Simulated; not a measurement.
# MnI2 (P-3m1): a series of runs

The runs below take MnI2 through density of states, with PBEsol, PBEsol+U.

All numbers are computed with an electronic-structure code; they aren't measurements. Logs are shortened: lines on timing, memory, paths and dates and some standing lists are left out, and cuts for length are marked.

## 1. The crystal as given

The structure is trigonal, space group P-3m1 (No. 164). The conventional cell has a = 4.160 Å, b = 4.160 Å, c = 6.820 Å, α = 90.00°, β = 90.00°, γ = 120.00°. I (site symmetry 3m) is surrounded by 3 Mn at 2.95 Å. Mn (site symmetry -3m) is surrounded by 6 I at 2.95 Å.

## 2. Density of states, PBEsol, collinear spin, ferromagnetic start

The input, input.yaml:

```yaml
crystal:
  lattice:
    - [4.16, 0.0, 0.0]
    - [-2.08, 3.6026656797, 0.0]
    - [0.0, 0.0, 6.82]
  atoms:
    - { symbol: I, position: [0.6666666667, 0.3333333333, 0.75] }
    - { symbol: I, position: [0.3333333333, 0.6666666667, 0.25] }
    - { symbol: Mn, position: [0.0, 0.0, 0.0], spin: 4.0 }
kpoints:
  mp_grid: { grid: [7, 7, 4] }
scf:
  occupations: { method: fermi_dirac, width: 0.05 }
hamiltonian:
  xc: pbesol
  pseudopotentials: { kind: all_electron, lapw: { basis_error: 0.002 } }
magnetization:
  spin_polarized: true
output:
  forces: true
  stress: true
  eigenvalues: true
  dos: { projected: false, de: 0.1, e_range: [-14, 8] }
```

Potentials or basis: all-electron LAPW, scalar-relativistic.

Started as:

```
dft run input.yaml --threads 4 --pin off --max-ram 12288MiB --backend cpu --events-out ev --progress --plain --runs-dir out
```

The program printed:

```text
Warning: RAYON_NUM_THREADS=4 ignored (pool sized by the plan → 4); use --threads N
LAPW: plane waves up to 7.059 Å⁻¹, error target 2.0e-3 eV per atom; small_component_spin mean_spin; Mn in spheres of 1.465 Å, 15 of its electrons in bands, Dirac shells []; I in spheres of 1.480 Å, 25 of its electrons in bands, Dirac shells [] (how accurate: hamiltonian.pseudopotentials.lapw.basis_error, Limitations)
Engine: dft, x86_64-unknown-linux-gnu
Pseudopotentials: kind: all_electron
Pseudopotential: I, LAPW, valence charge 25, lapw/all_electron/scalar/gaussian/I, Koelling and Harmon's equation, gaussian nucleus
Pseudopotential: Mn, LAPW, valence charge 15, lapw/all_electron/scalar/gaussian/Mn, Koelling and Harmon's equation, gaussian nucleus
Functional definition: PBEsol
  exchange = pbesol_x
  correlation = pbesol_c
Crystal: 3 atoms, lattice volume = 102.212 Å³
Basis set: ecut = 189.8537843497321 eV, 603 PW (Γ), exchange–correlation at level 2
Bands: 42, of which v1, the nominal top of the filled ones, is band 33 counted from 1 (32 counted from 0)
Symmetry: 12 space group operations
Space group: P-3m1 (ITA 164), of the structure as read, at distance tolerance 4.7e-5 Å
Magnetic group: BNS 164.85 (UNI 1315), of the structure as read, at distance tolerance 4.7e-5 Å
k-points: 28 of 196
Non-local potential: I, projectors of the file, none
Non-local potential: Mn, projectors of the file, none
Initial density: superposition of atomic densities (chi_scale 0.1, normalization cell, long waves kept (reshape's long-wave potential 0.18 eV rms))
Starting moments: Σ|m| = 4 μB on 1 of 3 sites
Initial wavefunctions: plane waves of lowest kinetic energy (no species holds an atomic orbital)
Functional: x = pbesol(κ = 0.804, μ = 0.12345679012345678), c = pbesol(β = 0.046)
iter 1 solved again at ethr=1.65e-4 eV; its pass at ethr=1.00e-1 eV (dr2=1.07e-1 eV) is discarded
SCF iter   1: F=—  HF=-418621.655063 eV  |F-HF|=—  |Δ(HF+E_count)|=         —  Δρ=1.20e-2 (↑1.03e-2 ↓1.20e-2)  dr2=1.08e-1  dr2_m=9.81e-2  M=5.000 μB ∫|m|=5.000 μB  β_m=0.30  ethr=1.65e-4  ⟨swp⟩=3.0  Hψ=15648  notcnv=0
Mixer restart at iter 1: flushing history
preconditioner: auto → Resta (q_TF=auto, 2.530 Å⁻¹)  ε∞=4.1  [insulator: Δε(μ)=1.030 eV  Ē_g=9.559 eV  σ=0.050 eV  W_gap=1.00  n_scr=22 (ndim 8)  ℏωp=16.8 eV  f_vac=0.144  D(μ)=0.00/eV (n_scr^D=0)  ε∞_Penn≈4.1]
spin=Collinear: Resta preconditioning applied to the charge; magnetization (m = ρ↑ − ρ↓) channel mixes plain (no charge-response kernel on spin).
SCF iter   2: F=—  HF=-418621.598751 eV  |F-HF|=—  |Δ(HF+E_count)|=   5.63e-2  Δρ=9.37e-3 (↑6.78e-3 ↓9.37e-3)  dr2=8.19e-2  dr2_m=4.92e-2  M=5.000 μB ∫|m|=5.000 μB  β_m=0.57  ethr=1.65e-4  ⟨swp⟩=2.0  Hψ=7045  notcnv=0
SCF iter   3: F=—  HF=-418621.639768 eV  |F-HF|=—  |Δ(HF+E_count)|=   4.10e-2  Δρ=2.21e-3 (↑1.97e-3 ↓2.21e-3)  dr2=5.72e-2  dr2_m=5.97e-4  M=5.000 μB ∫|m|=5.001 μB  β_m=0.45  ethr=1.26e-4  ⟨swp⟩=2.5  Hψ=7317  notcnv=0
iter 4 solved again at ethr=5.08e-6 eV; its pass at ethr=8.81e-5 eV (dr2=3.30e-3 eV) is discarded
SCF iter   4: F=—  HF=-418621.591587 eV  |F-HF|=—  |Δ(HF+E_count)|=         —  Δρ=8.17e-4 (↑6.56e-4 ↓8.17e-4)  dr2=3.31e-3  dr2_m=4.60e-5  M=5.000 μB ∫|m|=5.001 μB  β_m=0.45  ethr=5.08e-6  ⟨swp⟩=2.0  Hψ=11887  notcnv=0
Mixer restart at iter 4: flushing history
SCF iter   5: F=—  HF=-418621.593408 eV  |F-HF|=—  |Δ(HF+E_count)|=         —  Δρ=5.63e-4 (↑4.82e-4 ↓5.63e-4)  dr2=1.77e-3  dr2_m=1.67e-5  M=5.000 μB ∫|m|=5.001 μB  β_m=0.68  ethr=5.08e-6  ⟨swp⟩=2.0  Hψ=6664  notcnv=0
the basis was enlarged: its passes take 338.9 KiB over the memory plan, 4 of 4 planned eigensolver slots
SCF iter   6: F=—  HF=-418621.594720 eV  |F-HF|=—  |Δ(HF+E_count)|=   1.31e-3  Δρ=1.96e-4 (↑1.78e-4 ↓1.96e-4)  dr2=2.50e-4  dr2_m=3.26e-6  M=5.000 μB ∫|m|=5.001 μB  β_m=0.59  ethr=2.72e-6  ⟨swp⟩=2.1  Hψ=6672  notcnv=0
SCF iter   7: F=—  HF=-418621.594740 eV  |F-HF|=—  |Δ(HF+E_count)|=   1.94e-5  Δρ=8.18e-5 (↑7.30e-5 ↓8.18e-5)  dr2=7.01e-5  dr2_m=2.23e-7  M=5.000 μB ∫|m|=5.001 μB  β_m=0.64  ethr=3.85e-7  ⟨swp⟩=3.0  Hψ=6852  notcnv=0
SCF iter   8: F=—  HF=-418621.594768 eV  |F-HF|=—  |Δ(HF+E_count)|=   2.87e-5  Δρ=3.08e-5 (↑2.19e-5 ↓3.08e-5)  dr2=6.12e-6  dr2_m=3.96e-8  M=5.000 μB ∫|m|=5.001 μB  β_m=0.73  ethr=1.08e-7  ⟨swp⟩=2.1  Hψ=6667  notcnv=0
SCF iter   9: F=—  HF=-418621.594775 eV  |F-HF|=—  |Δ(HF+E_count)|=   7.11e-6  Δρ=8.98e-6 (↑7.81e-6 ↓8.98e-6)  dr2=5.56e-7  dr2_m=4.09e-9  M=5.000 μB ∫|m|=5.001 μB  β_m=0.87  ethr=9.41e-9  ⟨swp⟩=3.0  Hψ=6823  notcnv=0
SCF iter  10: F=—  HF=-418621.594776 eV  |F-HF|=—  |Δ(HF+E_count)|=   1.11e-6  Δρ=3.60e-6 (↑3.33e-6 ↓3.60e-6)  dr2=9.98e-8  dr2_m=2.12e-10  M=5.000 μB ∫|m|=5.001 μB  β_m=0.78  ethr=8.55e-10  ⟨swp⟩=3.0  Hψ=7000  notcnv=0
SCF iter  11: F=-418621.594777 eV  HF=-418621.594777 eV  |F-HF|=2.52e-8  |Δ(HF+E_count)|=   9.30e-8  Δρ=1.12e-6 (↑1.12e-6 ↓1.04e-6)  dr2=1.13e-8  dr2_m=1.61e-11  M=5.000 μB ∫|m|=5.001 μB  ethr=1.53e-10  ⟨swp⟩=3.0  Hψ=6960  notcnv=0
SCF 1 converged in 11 iterations: F = -418621.594777 eV  dr2 = 1.13e-8
SCF converged after 11 iterations
Magnetization: 5.0000 μB (35.0000 up, 30.0000 down)
Absolute magnetization: 5.0008 μB (∫|ρ↑−ρ↓|)
Spin contamination: 0.0111 ħ² per cell (⟨S²⟩ above its minimum at these occupations)
Per-site moments (μB) at R_I (Å): [(0.11549121419945152, 1.4799988784875044), (0.11549121419945152, 1.4799988784875044), (4.571582494637013, 1.4654311537339835)]
Free energy (F): -418621.594777 eV
Harris-Foulkes:  -418621.594777 eV  (|F-HF|=2.52e-8)
Internal energy: -418621.594775 eV  (E = F + TS)
E sigma→0 (E₀):  -418621.594776 eV
Entropy (-TS):   -0.000001 eV (-0.000 meV/atom)
Fermi energy:    8.246121 eV
--- Per-component energies (eV) ---
  E_band       = -3078.968391
  E_kinetic    = 441575.921025
  E_xc         = -11111.168428
  E_electrostatic = -849086.347372  (all electrons and nuclei)
  E_smearing   = -0.000001  (= −TS)
  E_closure    = 0.000000  (closes the sum)
  E_atoms      = -418607.064610  (free atoms, spherical and without spin; not in F)
  Σ components = -418621.594777   (vs F -418621.594777, Δ=0.00e0)
  Basis errors (estimates in eV, not in F): energy 8.6e-4 per atom: plane waves 8.0e-4 (4.6e-4 summed), levels above the bands 1.1e-67, relativity 4.3e-8, radial functions 6.4e-5, core shells 5.5e-10; eigenvalues (radial functions only) 3.6e-6; not estimated: angular momenta, meshes, grids; target (lapw.basis_error) 2.0e-3; muffin-tin radii Mn 1.465 Å, I 1.480 Å
--- Forces (eV/Å), atoms counted from 1 ---
  atom   1  I      0.00000000     0.00000000     0.53210512
  atom   2  I     -0.00000000    -0.00000000    -0.53210512
  atom   3  Mn     0.00000000    -0.00000000     0.00000000
  max |Σ_I F_I| component: 1.16e-18 eV/Å
--- Stress (GPa, compression-positive) ---
       -2.495449       0.000000      -0.000000
        0.000000      -2.495449      -0.000000
       -0.000000      -0.000000      -2.460661
  P = ⅓ Tr σ = -2.4839 GPa (-24.839 kbar)
--- Band table (eV; the first three rows and the last of 56) ---
  k-point 0 ↑: bands = ["-166.7921", "-166.7921", "-113.8594", "-113.8594", "-113.8594", "-113.8594", "-113.8517", "-113.8517", "-73.4463", "-42.3235", "-42.3235", "-42.3143", "-36.7792", "-36.7792", "-36.7791", "-36.7791", "-36.7729", "-36.7729", "-36.7722", "-36.7722", "-36.7698", "-36.7695", "-5.2334", "-4.5128", "3.0118", "4.3844", "4.3844", "5.1202", "5.1202", "5.3218", "6.8396", "6.8396", "6.9009", "7.5656", "7.5656", "10.2691", "11.6092", "13.7405", "13.7405", "15.5275", "16.4014", "16.4014"]
  k-point 1 ↑: bands = ["-166.7921", "-166.7921", "-113.8594", "-113.8594", "-113.8594", "-113.8594", "-113.8517", "-113.8517", "-73.4463", "-42.3235", "-42.3235", "-42.3143", "-36.7792", "-36.7792", "-36.7791", "-36.7791", "-36.7728", "-36.7728", "-36.7723", "-36.7723", "-36.7697", "-36.7695", "-5.1573", "-4.6161", "3.3201", "4.3928", "4.3928", "5.1196", "5.1196", "5.3189", "6.2052", "6.7654", "6.7654", "7.6476", "7.6476", "10.9257", "11.6812", "13.6297", "13.6297", "15.2687", "15.9115", "15.9909"]
  k-point 2 ↑: bands = ["-166.7921", "-166.7921", "-113.8594", "-113.8594", "-113.8594", "-113.8594", "-113.8517", "-113.8517", "-73.4463", "-42.3235", "-42.3235", "-42.3143", "-36.7791", "-36.7791", "-36.7791", "-36.7791", "-36.7727", "-36.7727", "-36.7725", "-36.7725", "-36.7696", "-36.7696", "-5.0337", "-4.7665", "3.7735", "4.4014", "4.4014", "5.1191", "5.1191", "5.2840", "5.5002", "6.7022", "6.7022", "7.7189", "7.7189", "11.5849", "11.6940", "13.5285", "13.5285", "14.9578", "15.4710", "15.7373"]
  k-point 27 ↓: bands = ["-166.7798", "-166.7798", "-113.8464", "-113.8464", "-113.8464", "-113.8464", "-113.8389", "-113.8389", "-68.7252", "-37.6819", "-37.6818", "-37.6703", "-36.7586", "-36.7582", "-36.7581", "-36.7577", "-36.7528", "-36.7524", "-36.7523", "-36.7522", "-36.7489", "-36.7489", "-4.2925", "-4.2694", "3.9066", "4.1826", "4.6070", "5.0161", "6.0246", "6.0534", "9.3040", "9.3839", "9.4992", "9.9724", "10.1428", "12.4349", "13.0544", "13.3720", "14.6906", "15.2581", "16.1842", "16.2814"]
```

Run time: 12 s. Hardware: 4 threads of Intel Xeon Platinum 8259CL at 2.50GHz (Skylake/Cascade Lake), shared host; peak memory 0.57 GiB.

What came out:

| Property | Result |
| --- | --- |
| Free energy | -418621.5948 eV |
| Pressure | -2.5 GPa |
| Largest force | 0.532 eV/Å |
| Band gap on the k mesh | 1.12 eV, indirect (least direct gap 1.26 eV) |
| Net moment | 5.00 μB per cell |
| Absolute moment | 5.00 μB per cell |
| Site moments | I +0.12; Mn +4.57 μB |

Forces on the atoms (eV/Å):
```
I    0.000  0.000  0.532
I    0.000  0.000 -0.532
Mn   0.000  0.000  0.000
```

Levels at points of the mesh, in eV from the valence-band top:
Spin up:
```csv
k point,band 31,band 32,band 33,band 34,band 35,band 36,band 37,band 38,band 39,band 40
"(0.00, 0.00, 0.00)",-0.88,-0.88,-0.82,-0.15,-0.15,2.55,3.89,6.02,6.02,7.81
"(0.00, 0.00, -0.50)",-2.22,-1.02,-1.02,0.00,0.00,3.87,3.98,5.81,5.81,7.24
```
Spin down:
| k point | band 26 | band 27 | band 28 | band 29 | band 30 | band 31 | band 32 | band 33 | band 34 | band 35 |
| --- | --- | --- | --- | --- | --- | --- | --- | --- | --- | --- |
| (0.00, 0.00, 0.00) | -1.71 | -1.71 | -0.74 | -0.74 | -0.69 | 1.41 | 1.41 | 1.47 | 2.27 | 2.27 |
| (0.00, 0.00, -0.50) | -2.31 | -1.62 | -1.62 | -0.88 | -0.88 | 1.41 | 1.41 | 1.50 | 2.38 | 2.38 |

States per cell in windows of 1 eV (zero at the valence-band top; states under -8 eV left out):
```csv
from (eV),up,down
-8.0,0.00,0.00
-7.0,0.00,0.00
-6.0,0.00,0.00
-5.0,0.96,0.16
-4.0,2.97,1.58
-3.0,3.44,1.73
-2.0,1.62,2.42
-1.0,2.01,0.11
0.0,0.00,0.00
1.0,0.00,3.00
2.0,0.18,2.00
3.0,0.82,0.16
4.0,0.63,0.93
5.0,1.32,0.90
6.0,1.87,1.76
7.0,0.87,1.49
```

Caveat: spin-orbit coupling is left out, which moves the levels of the heavy elements; an odd mesh through Γ misses points on the zone boundary, where band edges often lie; the cell's inner coordinates are idealised or old, which leaves forces on the atoms; this functional lacks dispersion, which binds the layers, so the pressure and a relaxed spacing across them are unreliable; the density of states is complete only up to the lowest level of the last band computed.

(Part 1 of 3 ends here.)
